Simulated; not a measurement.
**Two inputs for BeH2O2**

This input was run with an electronic-structure code:

```yaml
crystal:
  lattice:
    - [4.5336, 0.0, 0.0]
    - [0.0, 4.6255, 0.0]
    - [0.0, 0.0, 7.0384]
  atoms:
    - { symbol: Be, position: [0.0425736908, 0.6926739946, 0.6260051387] }
    - { symbol: Be, position: [0.4574263092, 0.3073260054, 0.1260051387] }
    - { symbol: Be, position: [0.5425736908, 0.8073260054, 0.3739948613] }
    - { symbol: Be, position: [0.9574263092, 0.1926739946, 0.8739948613] }
    - { symbol: H, position: [0.2763674499, 0.0904062207, 0.5789749294] }
    - { symbol: H, position: [0.2236325501, 0.9095937793, 0.0789749294] }
    - { symbol: H, position: [0.7763674499, 0.4095937793, 0.4210250706] }
    - { symbol: H, position: [0.7236325501, 0.5904062207, 0.9210250706] }
    - { symbol: H, position: [0.353152909, 0.4113946968, 0.7852051977] }
    - { symbol: H, position: [0.146847091, 0.5886053032, 0.2852051977] }
    - { symbol: H, position: [0.853152909, 0.0886053032, 0.2147948023] }
    - { symbol: H, position: [0.646847091, 0.9113946968, 0.7147948023] }
    - { symbol: O, position: [0.1715263112, 0.1139126132, 0.0563364873] }
    - { symbol: O, position: [0.3284736888, 0.8860873868, 0.5563364873] }
    - { symbol: O, position: [0.6715263112, 0.3860873868, 0.9436635127] }
    - { symbol: O, position: [0.8284736888, 0.6139126132, 0.4436635127] }
    - { symbol: O, position: [0.1561588597, 0.3944793423, 0.7260382934] }
    - { symbol: O, position: [0.3438411403, 0.6055206577, 0.2260382934] }
    - { symbol: O, position: [0.6561588597, 0.1055206577, 0.2739617066] }
    - { symbol: O, position: [0.8438411403, 0.8944793423, 0.7739617066] }
kpoints:
  mp_grid: { grid: [4, 4, 3] }
scf:
  occupations: { method: fermi_dirac, width: 0.02 }
hamiltonian:
  xc: pbesol
  pseudopotentials: { kind: paw }
output:
  forces: true
  stress: true
  populations: true
  efg:
    quadrupole_moments_barn: { Be: 0.05288, H: 0.00285783, O: -0.02558 }
    contact_densities: true
  write_density: true
  write_potential: true
  elf: true
  volumetric_format: npy
```

```sh
dft run input.yaml --threads 1 --pin off --max-ram 3072MiB --backend cpu --events-out ev --progress --plain --runs-dir out
```

It converged. Of its output the block on the nuclei alone is shown, without the SCF iterations, energies, forces and stress (one atom of each set):

```
--- PAW observables at the nuclei: V_zz in 10²¹ V/m², potentials from the cell's mean, atoms counted from 1 ---
  atom   1  Be V_zz =    +0.061848   η = 0.7965   by run symmetry: allowed   C_q = +0.0791 MHz
            electrostatic potential = -239.069935 V   contact ρ = 235.695553 e/Å³
  atom   5  H  V_zz =    +3.431455   η = 0.0494   by run symmetry: allowed   C_q = +0.2371 MHz
            electrostatic potential = -35.203251 V   contact ρ = 2.797244 e/Å³
  atom   9  H  V_zz =    +3.372902   η = 0.0435   by run symmetry: allowed   C_q = +0.2331 MHz
            electrostatic potential = -35.219677 V   contact ρ = 2.798010 e/Å³
  atom  13  O  V_zz =    +9.512704   η = 0.5352   by run symmetry: allowed   C_q = -5.8838 MHz
            electrostatic potential = -617.105200 V   contact ρ = 2140.266275 e/Å³
  atom  17  O  V_zz =    +9.405004   η = 0.5019   by run symmetry: allowed   C_q = -5.8172 MHz
            electrostatic potential = -617.118692 V   contact ρ = 2140.356176 e/Å³
```

Question: Can these gradients be trusted, and how do they compare with a run on standard settings?

Answer: Yes, as results of these settings. Against the standard input the change is `hamiltonian.xc`: pbe → pbesol. A site carries the number of its first atom; V_zz in 10²¹ V/m².

```csv
site,atom,V_zz standard,η standard,V_zz here,η here
Be,1,0.064,0.79,0.062,0.80
H5,5,3.38,0.05,3.43,0.05
H9,9,3.32,0.05,3.37,0.04
O13,13,9.97,0.53,9.51,0.54
O17,17,9.86,0.50,9.41,0.50
```

The largest change of V_zz is on O13, from 9.97 to 9.51. In per cent, |V_zz| changes by +1 to +2 on H, -5 on O (all sites that start above 0.5).

Of two timed runs behind this (inputs of 20 atoms), the shorter took 18 s of wall time and the longer 47 s, on one thread of Intel Xeon Platinum 8488C (Sapphire Rapids). The hosts were shared with other jobs. The program was a development build.
